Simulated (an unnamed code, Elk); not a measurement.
ZnS: the valence top measured from core levels

```
CELL_PARAMETERS angstrom
3.81100 0.00000 0.00000
-1.90550 3.30042 0.00000
0.00000 0.00000 6.23400
ATOMIC_POSITIONS crystal
Zn 0.33333 0.66667 0.00000
Zn 0.66667 0.33333 0.50000
S 0.33333 0.66667 0.38500
S 0.66667 0.33333 0.88500
```

Atom numbers follow the list: Zn1, Zn2, S3, S4.

The cell is COD entry 9008878, as deposited and not checked against the literature; nothing was relaxed. It differs from other determinations.

Theory: DFT, PBE, all-electron APW+lo, Dirac cores, scalar-relativistic bands (Elk 11.2.3 with local patches).

Settings: a Γ-centred 7×7×4 k mesh, Fermi–Dirac smearing of 0.0136 eV, R·Kmax = 8 on the mean sphere radius, lmax = 10, no spin polarisation; local orbitals for empty d or f shells were added to the species files; the unnamed code's LAPW agrees with Elk's plain run of this crystal within 0.15 eV in the gap (where the two part, Elk's levels and gaps are left out).

The cell is scaled evenly. Fractional coordinates are held (clamped ions).

Sphere radii are held at Zn 2.09, S 1.92 bohr; cores are solved by the Dirac equation on point nuclei.

Only quantities that a quadratic follows smoothly over the whole series are listed; rougher ones are left out.

```
ln(V/Vcell)  Zn 3s below the valence top (eV)  S 2p3/2 below the valence top (eV)
    -0.0619                           125.044                             149.133
    -0.0408                           124.978                             149.094
    -0.0202                           124.924                             149.062
    -0.0101                           124.899                             149.046
     0.0000                           124.875                             149.032
     0.0100                           124.852                             149.018
     0.0198                           124.830                             149.004
     0.0583                           124.753                             148.953
```

(1) Fit the series: how does the valence top move against each core level?

(2) One run, at ln(V/Vcell) = 0.0392, is withheld. Predict its row.

Results:

(1) Least-squares fits y = p0 + p1 x + p2 x² to the rows give Zn 3s below the valence top (eV): p1 = -2.38, p2 = 5.3; S 2p3/2 below the valence top (eV): p1 = -1.47, p2 = 2.3. Were the core levels fixed on an absolute scale, p1 would be the deformation potential of the valence top; they shift too, and differently on each atom.

(2) The fits give 124.789, 148.977; the run gave 124.790, 148.977.

Wall time with 4 atoms in the input: unnamed code, 73 s, on one thread of Arm Neoverse V2 or Intel Xeon Platinum 8488C (Sapphire Rapids). The hosts were shared with other jobs. The unnamed code was a development build.
